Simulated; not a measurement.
# CsBe2BO3F2: the band gap up the ladder of functionals

The task here is to estimate one member of a computed series from the others.

Code: an electronic-structure code. PAW datasets, plane waves. (Simulation; spin polarisation is off.)

### Starting point

The cell was relaxed beforehand with r2SCAN.

Space group R32 (No. 155), trigonal; conventional cell a = 4.459 Å, c = 21.345 Å, 13.61 Å³ an atom. Around Cs lie 6 F at 2.97 Å; around Be lie 1 F at 1.53 Å and 3 O at 1.64 Å; around B lie 3 O at 1.37 Å; around O lie 1 B at 1.37 Å and 2 Be at 1.64 Å; around F lie 1 Be at 1.53 Å.

As a file:

```cif
data_structure
_symmetry_space_group_name_H-M 'P 1'
_symmetry_Int_Tables_number 1
_cell_length_a 4.4589
_cell_length_b 4.4589
_cell_length_c 7.5663
_cell_angle_alpha 107.137
_cell_angle_beta 107.137
_cell_angle_gamma 60.000
_cell_volume 122.50
loop_
_atom_site_label
_atom_site_type_symbol
_atom_site_fract_x
_atom_site_fract_y
_atom_site_fract_z
_atom_site_occupancy
Cs1 Cs 0.00811 0.99189 0.00000 1
Be1 Be 0.20063 0.18441 0.57755 1
Be2 Be 0.81559 0.79937 0.42245 1
B1 B 0.50811 0.49189 0.50000 1
O1 O 0.20020 0.49189 0.50000 1
O2 O 0.50811 0.79980 0.50000 1
O3 O 0.81601 0.18399 0.50000 1
F1 F 0.74384 0.72761 0.20717 1
F2 F 0.27239 0.25616 0.79283 1
```

Set-up of the first run:

File input.yaml:

```yaml
crystal:
  lattice:
    - [3.8614763625, -2.2294293553, -0.0059257446]
    - [3.8614763625, 2.2294293553, -0.0059257446]
    - [-2.5634309967, 0.0, 7.11886844]
  atoms:
    - { symbol: Cs, position: [0.0081139257, -0.0081139257, 0.0] }
    - { symbol: Be, position: [0.2006272101, 0.184405383, 0.5775498357] }
    - { symbol: Be, position: [0.815594617, 0.7993727899, 0.4224501643] }
    - { symbol: B, position: [0.5081092007, 0.4918907993, 0.5] }
    - { symbol: O, position: [0.2002046245, 0.4918922597, 0.5000024552] }
    - { symbol: O, position: [0.5081077403, 0.7997953755, 0.4999975448] }
    - { symbol: O, position: [0.8160136969, 0.1839863031, 0.5] }
    - { symbol: F, position: [0.7438397514, 0.7276107667, 0.2071717607] }
    - { symbol: F, position: [0.2723892333, 0.2561602486, 0.7928282393] }
kpoints:
  mp_grid: { grid: [6, 6, 6] }
  band_path:
    path:
      - [[0.0, 0.0, 0.0], [-9.451661612294e-17, 1.090996232503e-16, 0.499999999995], [0.3115139193965, 0.623028808303, 0.1884819053957]]
      - [[0.376970672989, 0.6884855958485, -0.1884898145846], [-5.187078261048e-07, 0.5, -1.888015416871e-06], [0.0, 0.0, 0.0], [0.3442422622398, 0.6884855958485, -0.3442468760987]]
      - [[0.3442422961928, 0.6557572020758, -3.954594428762e-06], [0.4999997406459, 0.5, -4.035387886617e-06], [0.0, 0.0, 0.0]]
    npoints: 10
hamiltonian:
  xc: pbe
scf:
  occupations: { method: fermi_dirac, width: 0.02 }
  n_extra_bands: 6
output:
  forces: true
  stress: true
  eigenvalues: true
```

Run with:

```
> dft run input.yaml --threads 2 --pin off --max-ram 20275MiB --backend cpu --events-out ev --progress --plain --runs-dir out
```

Among the steps run: PBE bands along the symmetry lines; r2SCAN at the same geometry; Single point with HSE06; Single point with PBE+SOC; PBE0.

One of the session's tables, all rows but one given; the rest of the session is left out.

| level | gap (eV) |
| --- | --- |
| PBE | 6.13 |
| r2SCAN | 6.68 |
| HSE06 | ? |
| PBE+SOC | 6.12 |
| PBE0 | 8.59 |

Q: Estimate the row for HSE06 from the others.

**Answer.** gap (eV): 7.83. In the column «gap (eV)» it lies between r2SCAN (6.68) and PBE0 (8.59).

Meshes: PBE 6×6×6, r2SCAN 6×6×6, HSE06 4×4×4, PBE+SOC 6×6×6, PBE0 4×4×4

In words: The gap runs from 6.12 eV (PBE+SOC) to 8.59 eV (PBE0). PBE reaches 78 % of the HSE06 value, and r2SCAN 85 %. PBE0 lies 0.76 eV above HSE06, which differs from it by screening the long-range exchange.

Caveats from the session: Warnings in the runs' records: structure snapped to symmetry, stress scf threshold loose, stress exchange threshold loose.

Time and hardware: 5 timed runs behind this (inputs of 9 atoms) took 8.8 to 77 s of wall time each (median 23 s), on 2 threads of AMD EPYC 7R13 (Zen 3), plus one NVIDIA H100 GPU for 3 of the runs. Among them: PBE band structure, 8.8 s on 2 threads; r2SCAN single point, 11 s on 2 threads; PBE0 single point, 47 s on one NVIDIA H100 GPU, with 2 threads; HSE06 single point, 77 s on one NVIDIA H100 GPU, with 2 threads. The times give a sense of scale, and aren't a controlled comparison. The hosts were shared with other jobs. The program was a development build.
